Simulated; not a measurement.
# Tuning gaps by epitaxial strain

Plane-wave DFT, PBE, scalar-relativistic PAW potentials, cutoff 420 eV, no spin-orbit coupling; no spin polarisation. Equal strain along a and b of the conventional cell, c and the atoms relaxed; gaps sought over the whole zone.

| crystal | strain: gap (eV) |
| --- | --- |
| ZnO (P6_3mc) | -6.0 %: 0.613; -4.0 %: 0.671; -2.0 %: 0.716; +0.0 %: 0.744; +2.0 %: 0.753; +4.0 %: 0.749; +6.0 %: 0.742 |
| AlP (P6_3mc) | -4.5 %: 1.601; -3.0 %: 1.795; -1.5 %: 1.956; +0.0 %: 1.962; +1.5 %: 1.872; +3.0 %: 1.685; +4.5 %: 1.347 |
| Cu₂O (Pn-3m) | -3.0 %: 0.418; -2.0 %: 0.440; -1.0 %: 0.459; +0.0 %: 0.476; +1.0 %: 0.428; +2.0 %: 0.382; +3.0 %: 0.339 |
| SiC (F-43m) | -3.0 %: 1.067; -2.0 %: 1.172; -1.0 %: 1.273; +0.0 %: 1.373; +1.0 %: 1.214; +2.0 %: 1.063; +3.0 %: 0.920 |
| SnO₂ (P4_2/mnm) | -4.5 %: 1.087; -3.0 %: 0.942; -1.5 %: 0.804; +0.0 %: 0.681; +1.5 %: 0.577; +3.0 %: 0.500; +4.5 %: 0.451 |

What are the slopes on either side of zero strain, and why can they differ?

ZnO (P6_3mc) +14 and +5; AlP (P6_3mc) +4 and -60; Cu₂O (Pn-3m) +17 and -48; SiC (F-43m) +100 and -159; SnO₂ (P4_2/mnm) -82 and -69 meV per % (over the first step on the compressive side, then on the tensile side; a positive slope means the gap grows as the plane is stretched). The slope drops from the first side to the second in AlP (P6_3mc), Cu₂O (Pn-3m), SiC (F-43m). The gap is the smallest distance between any valence top and conduction valley, so its slope drops where another pair takes over. In Cu₂O (Pn-3m), SiC (F-43m) the shear part of the strain lowers the cubic symmetry and splits a degenerate band edge or a set of equal valleys, and whichever member moves into the gap sets it on each side of zero. In AlP (P6_3mc) the strain keeps the symmetry, so nothing splits at zero; most likely two bands or valleys cross within a step of it. Relaxations kept the strained cell's symmetry, so distortions at large strain weren't sought, and coherent films seldom hold more than 2 to 3 %. Splitting by shear is how strain cuts scattering and transport mass in Si and Ge channels; masses under strain weren't computed. The slope of one pair of band edges is as a rule more reliable than the Kohn–Sham gap, while the strain at which pairs cross shifts with the functional.

Cost: about 24 core-minutes for the runs cited, on Intel Xeon Platinum 8375C (Ice Lake), Intel Xeon Platinum 8259CL (Skylake/Cascade Lake), Arm Neoverse V2 and other processors (shared hosts).